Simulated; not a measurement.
**TiNi under changes of volume**

One of the cells (13.684 Å³/atom); the others are scaled copies at fixed shape and fractional positions:

```
CELL_PARAMETERS angstrom
2.88370 0.00000 0.00000
0.00000 4.10620 0.00000
-0.64457 0.00000 4.62268
ATOMIC_POSITIONS crystal
Ni 0.03870 0.75000 0.17480
Ni 0.96130 0.25000 0.82520
Ti 0.58870 0.25000 0.28160
Ti 0.41130 0.75000 0.71840
```

```yaml
Program: an electronic-structure code
Functional: PBEsol
Potentials_or_basis: built-in PAW
Cutoff: "420 eV (not typed: the program's choice for these potentials)"
k_mesh: 9 × 7 × 6
Occupations: fermi-dirac, width 0.05 eV
Spin: collinear spin, ferromagnetic start
Starting_moments: "[1.0, 1.0, 1.0, 1.0] μB"
```

```tsv
volume (Å³/atom)	energy over the lowest point (meV/atom)	pressure (GPa)	largest force (eV/Å)
12.863	4.91	4.9	0.248
13.137	0.00	0.9	0.162
13.411	?	?	?
13.684	8.81	-5.8	0.143
13.958	21.27	-8.7	0.174
14.232	38.37	-11.2	0.202
14.505	59.63	-13.5	0.228
```

Problem. What does the run at 13.411 Å³/atom give?

Solution. Energy over the lowest point 1.52 meV/atom; pressure -2.6 GPa; largest force 0.110 eV/Å.

Worked out: A Birch-Murnaghan fit of order 3 (a polynomial in V^(-2/3)) to the other rows has its minimum at 13.20 Å³/atom with B0 = V·E''(V) = 176 GPa and B' = 4.2 at fixed shape and positions, which overstates the stiffness. It gives 1.54 meV/atom at 13.411 Å³/atom, against the run's 1.52, and -dE/dV = -2.6 GPa, against -2.6.

Energies are extrapolated to zero smearing.

Caveats: the PAW data sets come from PBE, with cores solved anew for the run's functional, which leaves a small shift of forces and pressure; the starting moments weren't kept.

Time and hardware: 7 timed runs behind this (PBEsol single point; inputs of 4 atoms) took 22 to 29 s of wall time each (median 24 s), on one thread of Intel Xeon at 2.3 GHz. Launch command: `dft run input.yaml --threads 1 --pin off --max-ram 3584MiB --backend cpu --events-out ev --progress --plain --runs-dir out`. The hosts were shared, and the program was a development build.
